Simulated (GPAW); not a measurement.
The system is TlS.

```
CELL_PARAMETERS angstrom
3.59564 0.00000 0.00000
0.00000 3.59564 0.00000
0.00000 0.00000 3.59564
ATOMIC_POSITIONS crystal
Tl 0.50000 0.50000 0.50000
S 0.00000 0.00000 0.00000
```

The cell comes from a database or a generator and needn't be the stable form of this composition.

Base run:

| Property | Result |
| --- | --- |
| Program | GPAW 26.7.0 |
| Functional | revPBE |
| Potentials or basis | the program's PAW data sets (release 1.2.1) made for this functional |
| Cutoff | 600 eV |
| Basis | pw |
| k mesh | 7 × 7 × 7 |
| Occupations | fermi-dirac, width 0.1 eV |
| Spin | no spin polarisation |

Its results: band gap on the k mesh none (metal or under the smearing width); pressure 1.6 GPa.

Q: The run is repeated on the same cell with these changes: functional from revPBE to LDA; occupations from fermi-dirac, width 0.1 eV to gaussian, width 0.1 eV. What comes out?

A: Band gap on the k mesh none (metal or under the smearing width); pressure -5.6 GPa.

Run times: of two timed runs behind this (inputs of 2 atoms), the shorter needed 10 s of wall time and the longer 13 s, on one thread of Arm Neoverse V1. For example: LDA single point, 10 s. The hosts were shared with other jobs.
